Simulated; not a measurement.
ZnS (Wurtzite-2H): the effect of functional

Crystal: ZnS (Wurtzite-2H).

```xyz
4
Lattice="3.8362 0.0000 0.0000 -1.9181 3.3223 0.0000 0.0000 0.0000 6.2753" Properties=species:S:1:pos:R:3 pbc="T T T"
Zn    1.9181    1.1074    3.1376
Zn    0.0000    2.2149    0.0000
S     1.9181    1.1074    5.5536
S     0.0000    2.2149    2.4160
```

The cell isn't the ideal one: volume scaled by 1.02.

Alike in all runs:

```yaml
Program: an electronic-structure code
Task: single point
Potentials_or_basis: all-electron LAPW, scalar-relativistic
Basis_error_allowed: 0.002 eV/atom
k_mesh: 8 × 8 × 5
Occupations: fermi-dirac, width 0.05 eV
Spin: no spin polarisation
```

Task: One run gave: gap on the mesh 1.90 eV; pressure -5.2 GPa; largest force 0.27 eV/Å. Which functional did it use?
A. LDA
B. r2SCAN
C. PBEsol

Result: A.

```tsv
functional	cutoff	gap on the mesh (eV)	pressure (GPa)	largest force (eV/Å)
LDA	261 eV (chosen from the basis error)	1.90	-5.2	0.27
PBEsol	260 eV (chosen from the basis error)	2.02	-2.7	0.28
r2SCAN	260 eV (chosen from the basis error)	2.73	-1.3	0.29
```

Wall times with 4 atoms in the input: LDA single point, 24 s; PBEsol single point, 26 s; r2SCAN single point, 28 s. They ran on 2 threads of Intel Xeon Platinum 8375C (Ice Lake). The times give a sense of scale, and aren't a controlled comparison. The hosts were shared, and the program was a development build.
